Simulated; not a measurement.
**A run on TaO₂ that went wrong**

Intended: TaO₂, PBEsol, plane waves and PAW. The input:

```yaml
crystal:
  lattice:
    - [5.007146, 0.0, 0.0]
    - [0.0, 5.007146, 0.0]
    - [0.0, 0.0, 2.876101]
  atoms:
    - { symbol: Ta, position: [0.0, 0.0, 0.5] }
    - { symbol: Ta, position: [0.5, 0.5, 0.0] }
    - { symbol: O, position: [0.714724, 0.285276, 0.5] }
    - { symbol: O, position: [0.285276, 0.714724, 0.5] }
    - { symbol: O, position: [0.214724, 0.214724, 0.0] }
    - { symbol: O, position: [0.785276, 0.785276, 0.0] }
basis:
  ecutwfc: 420
kpoints:
  mp_grid: { grid: [8, 8, 12] }
hamiltonian:
  xc: pbesol
scf:
  occupations: { method: fixed }
output:
  forces: true
  stress: true
  eigenvalues: true
```

Command:

```bash
dft run input.yaml --threads 1 --pin off --max-ram 2560MiB --backend cpu --events-out ev --progress --plain --runs-dir out
```

Output, shortened (HF is the Harris–Foulkes energy, dr2 the density residual in eV):

```text
Pseudopotential: Ta, paw, valence charge 13, recommended cutoff 420 eV (normal)
Pseudopotential: O, paw, valence charge 6, recommended cutoff 420 eV (normal)
Crystal: 6 atoms, lattice volume = 72.108 Å³
Basis set: ecut = 420 eV, 1413 PW (Γ), exchange–correlation on 72×72×40 points (8 copies of the dense FFT grid, shifted against one another)
Bands: 31, of which v1, the nominal top of the filled ones, is band 25 counted from 1 (24 counted from 0)
Symmetry: 16 space group operations
Space group: P42/mnm (ITA 136), of the structure as read, at distance tolerance 4.2e-5 Å
k-points: 105 of 768
PAW frozen core: Ta, regenerated for the run's functional, and the local potential with it (the file was generated under x = pbe(κ = 0.804, μ = 0.2195), c = pbe(β = 0.0667))
PAW frozen core: O, regenerated for the run's functional, and the local potential with it (the file was generated under x = pbe(κ = 0.804, μ = 0.2195), c = pbe(β = 0.0667))
Initial density: superposition of atomic densities, corrected by the library's trained network
SCF iter   1: HF=-21861.283140 eV  Δρ=2.59e-2  dr2=3.24e-1
SCF iter   2: HF=-21861.210302 eV  Δρ=1.05e-2  dr2=4.64e-2
SCF iter   3: HF=-21861.201080 eV  Δρ=4.81e-3  dr2=1.02e-2
SCF iter   4: HF=-21861.198911 eV  Δρ=6.80e-4  dr2=3.09e-4
SCF iter   5: HF=-21861.198943 eV  Δρ=2.05e-4  dr2=2.27e-5
SCF iter   6: HF=-21861.198906 eV  Δρ=5.75e-5  dr2=2.38e-6
SCF iter   7: F=-21861.198908 eV  HF=-21861.198908 eV  Δρ=1.10e-5  dr2=5.66e-8
WARN: a fill by count may have filled part of one level: at k-index 20 the highest filled band, 13.325962 eV, and the lowest empty band, 13.325962 eV, stand 0.000e0 eV apart, within the solve's uncertainty, 3.162e-4 eV. If they are one level, whatever splits it, however little, can move the result …
SCF 1 converged in 7 iterations: F = -21861.198908 eV  dr2 = 5.66e-8
SCF converged after 7 iterations
Free energy (F): -21861.198908 eV
E sigma→0 (E₀):  -21861.198908 eV
Fermi energy:    14.218243 eV
--- Forces (eV/Å), atoms counted from 1 ---
  atom   1  Ta     0.00000000    -0.00000000     0.00000000
  atom   2  Ta     0.00000000     0.00000000     0.00000000
  atom   3  O     -0.78704410     0.78704410     0.00000000
  atom   4  O      0.78704410    -0.78704410     0.00000000
  atom   5  O     -0.78704410    -0.78704410     0.00000000
  atom   6  O      0.78704410     0.78704410     0.00000000
--- Stress (GPa, compression-positive) ---
      -10.561837       0.000000       0.000000
        0.000000     -10.561837       0.000000
        0.000000       0.000000      -0.050905
  P = ⅓ Tr σ = -7.0582 GPa (-70.582 kbar)
```

Task: Which fault does the input hold?
A. A total moment locked at a wrong value
B. An SCF threshold too tight for the iterations allowed
C. Fixed occupations on a metal
D. An atom listed twice
E. Two atoms' positions swapped

Result: C. Bands cross the Fermi level, so no fixed count of filled bands holds at every k-point. The cure is a smearing.

Mended input, as a difference:

```diff
 scf:
-  occupations: { method: fixed }
+  occupations: { method: gaussian, width: 0.1 }
```

Result of the mended run: no gap, a pressure of -8.28 GPa. The faulty run's energy lay 130 meV per atom higher. The faulty run also carried warnings: band overlap at count; metallic iterate.

Time of the mended run: 9.8 s on 1 thread of Oxide Virtual Turin-like Processor (Zen 5), with other jobs on the host, peak memory 0.48 GiB.